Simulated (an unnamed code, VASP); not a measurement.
## Two plane-wave programs on Cu2O (Cuprite)

Contents of INCAR:

```
PREC = Accurate ; ENCUT = 600
EDIFF = 1E-7 ; ISMEAR = -1
SIGMA = 0.05 ; LREAL = False
LASPH = True ; NELM = 100
ALGO = Normal ; ISIF = 3
LWAVE = False ; LCHARG = False
GGA = B5 ; ALDAX = 1.0
AGGAX = 1.0 ; AGGAC = 1.0
ALDAC = 0.0 ; IBRION = 2
NSW = 60 ; EDIFFG = -0.02
```

KPOINTS

```
Automatic mesh
0
Gamma
  6 6 6
```

Contents of POSCAR:

```
Cu2O
1.0
    4.2600000000      0.0000000000      0.0000000000
    0.0000000000      4.2600000000      0.0000000000
    0.0000000000      0.0000000000      4.2600000000
Cu O
4 2
Direct
    0.7500000000      0.2500000000      0.7500000000
    0.7500000000      0.7500000000      0.2500000000
    0.2500000000      0.7500000000      0.7500000000
    0.2500000000      0.2500000000      0.2500000000
    0.5000000000      0.5000000000      0.5000000000
    0.0000000000      0.0000000000      0.0000000000
```

input.yaml

```yaml
crystal:
  lattice:
    - [4.26, 0.0, 0.0]
    - [0.0, 4.26, 0.0]
    - [0.0, 0.0, 4.26]
  atoms:
    - { symbol: Cu, position: [0.75, 0.25, 0.75] }
    - { symbol: Cu, position: [0.75, 0.75, 0.25] }
    - { symbol: Cu, position: [0.25, 0.75, 0.75] }
    - { symbol: Cu, position: [0.25, 0.25, 0.25] }
    - { symbol: O, position: [0.5, 0.5, 0.5] }
    - { symbol: O, position: [0.0, 0.0, 0.0] }
hamiltonian:
  xc: blyp
  pseudopotentials: { kind: paw }
kpoints:
  mp_grid: { grid: [6, 6, 6] }
scf:
  occupations: { method: fermi_dirac, width: 0.05 }
output:
  forces: true
  stress: true
  write_density: true
  write_potential: true
  elf: true
  volumetric_format: npy
relax:
  f_tol: 0.01
  max_steps: 40
  cell: { stress_tol: 0.05 }
```

Alike in both runs: task relaxation of cell and atoms; functional BLYP; k mesh 6 × 6 × 6; occupations fermi-dirac, width 0.05 eV; no spin polarisation.

|  | VASP | unnamed code |
| --- | --- | --- |
| version | VASP 6.6.1 | unnamed code |
| potentials or method | VASP PAW PBE potentials, release 64 (Cu, O) | unnamed-code PAW |
| plane-wave cutoff (eV) | 600 | 420 |
| valence electrons in the cell | 56 | 88 |

VASP gave:

| Quantity | Value |
| --- | --- |
| gap on the k mesh at the Fermi level, each at its own relaxed structure (eV) | 0.49 |
| relaxed volume (Å³/atom) | 13.98 |
| relaxed cell length with the largest relative difference (Å) | 4.377 |
| energy change over the relaxation (meV/atom) | -31 |

Q: What did the unnamed code give for the same quantities?

A: gap on the k mesh at the Fermi level, each at its own relaxed structure (eV): 0.50; relaxed volume (Å³/atom): 13.86; relaxed cell length with the largest relative difference (Å): 4.365; energy change over the relaxation (meV/atom): -24.

The two sets of potentials don't hold the same shells in valence.

Caveats: the PAW data sets were made with another functional, which shifts forces and pressure a little (VASP); the plane-wave basis is chosen anew once the cell has moved, so the energies of steps on either side of that aren't comparable (unnamed code); the pressure holds a Pulay correction of +0.5 GPa for the finite cutoff (unnamed code); the PAW data sets come from PBE, with cores solved anew for the run's functional, which leaves a small shift of forces and pressure (unnamed code). A k mesh can miss the band edges. BLYP gives volumes clearly too large for solids.

Run times:

- unnamed code: 40 s of wall time on 2 threads of an Intel Xeon at 2.5 GHz (Skylake/Cascade Lake), started by `dft run input.yaml --threads 2 --pin off --max-ram 5632MiB --backend cpu --events-out ev --progress --plain --runs-dir out`.

Each time is that of a single run on a shared host, so it is rough. The unnamed code's time covers its whole relaxation, of 7 steps. The unnamed code was a development build. These times show the scale of the cost.
